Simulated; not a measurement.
Runs of the program on Ga. The structure is tetragonal, space group I4/mmm (No. 139). Conventional cell: a = 2.769 Å, b = 2.769 Å, c = 4.622 Å, α = 90.00°, β = 90.00°, γ = 90.00°. Ga (site symmetry 4/mmm) has 12 Ga at 2.77 to 3.03 Å as nearest neighbours. This isn't the form of Ga at room conditions, which is orthorhombic.

```csv
task,level,potentials or basis,spin,k mesh,cutoff (eV),smearing,scf mixing preconditioner,moments locked,basis error allowed,other keys,mesh quality,gap on the mesh (eV),pressure (GPa),moment (μB)
electric field gradients,r2SCAN,all-electron PAW datasets made for the crystal,off,20 × 20 × 20,240,cold 0.1 eV,resta,-,-,kpoints.mp_grid.grid = 20 × 20 × 20; scf.mixing.preconditioner = resta,not flagged,none,0.7,-
single point,PBE,"all-electron LAPW, scalar-relativistic",off,5 × 5 × 5,208,fermi-dirac 0.04 eV,-,-,0.003 eV/atom,-,coarse,none,(a),-
projected density of states,RPBE+D4,"all-electron LAPW, scalar-relativistic","collinear, ferromagnetic start, moments held on the sites",13 × 13 × 13,237,tetrahedron,-,"each atom's moment, at its start value",0.001 eV/atom,-,not flagged,-,-,0.69
projected density of states,r2SCAN,"all-electron LAPW, scalar-relativistic","collinear, random start, moments held on the sites",13 × 13 × 13,218,fermi-dirac 0.005 eV,-,"each atom's moment, at its start value",0.002 eV/atom,scf.occupations.method = fermi_dirac; scf.occupations.width = 0.005,not flagged,-,-,0.22
```

Alike in all rows: cell as given.

Q: Estimate the missing entries.

A: (a) 5.1.

Caveats: some runs use coarse meshes; the SCF stop doesn't bound the stress (some runs); each atom's moment is held at its typed value, so this isn't a free magnetic state (some runs); the program warned that the printed levels may be off, so bands, gaps and densities of states are rough (some runs); pairwise dispersion overbinds metals, which lowers pressure and volume (some runs); with tetrahedron occupations forces and stress needn't match the slope of the energy (some runs).

A k mesh can miss the band edges, and the runs leave out spin-orbit coupling on Ga.

A gap of «none» marks a metal or a gap under the smearing width.

The runs don't all hold the same shells in valence.

Run times: 4 timed runs behind this needed 0.67 to 97 s of wall time each, on one thread of AMD EPYC 9R45 (Zen 5) or Arm Neoverse N1. Among them: PBE single point, 0.67 s. Launch command: `dft run input.yaml --threads 1 --pin off --max-ram 2560MiB --backend cpu --events-out ev --progress --plain --runs-dir out`. The hosts were shared, and the program was a development build.
